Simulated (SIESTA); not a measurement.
## ZnCu2SnS4: equation of state with PBE

The system is ZnCu2SnS4.

```xyz
8
Lattice="-2.7171 2.7171 5.4248 2.7171 -2.7171 5.4248 2.7171 2.7171 -5.4248" Properties=species:S:1:pos:R:3 pbc="T T T"
Sn    0.0000    0.0000    5.4248
Zn    2.7171    0.0000    2.7124
Cu    0.0000    2.7171    2.7124
Cu    0.0000    0.0000    0.0000
S     1.3944    1.3922    4.0338
S    -1.3922    1.3944    6.8158
S     1.3227    1.3249   -1.3910
S     4.1093    1.3227    1.3910
```

```yaml
Program: SIESTA 5.4.2
Task: equation of state
Functional: PBE
Potentials_or_basis: PseudoDojo 0.4 standard (PBE files)
Basis: DZP (energy shift 0.003 Ry; two zetas on semicore shells)
Grid_cutoff: 800 Ry
Energy_shift: 0.003 Ry
k_mesh: 7 × 7 × 7
Occupations: fermi-dirac, width 0.05 eV
Spin: no spin polarisation
```

The equilibrium volume is 20.86 Å³/atom and the bulk modulus at fixed shape and positions is 68 GPa. The pressure derivative of the bulk modulus is 5.1.

Energy against volume, from the lowest point:
| volume (Å³/atom) | energy (meV/atom) |
| --- | --- |
| 18.823 | 51.68 |
| 19.224 | 31.94 |
| 19.624 | 17.46 |
| 20.025 | 7.64 |
| 20.425 | 2.00 |
| 20.826 | 0.00 |
| 21.226 | 1.35 |

All runs of the series together: 25 min on 1 thread of Arm Neoverse V1, on a shared host.

Caveat: short orbitals over semicore shells can move pressures by several GPa; the cell was scaled at fixed shape and fractional positions, which overstates the stiffness of a crystal with free parameters, most of all of layers and chains; the basis of atomic orbitals isn't converged, which shifts pressures, moduli and gaps; the run has no spin polarisation.
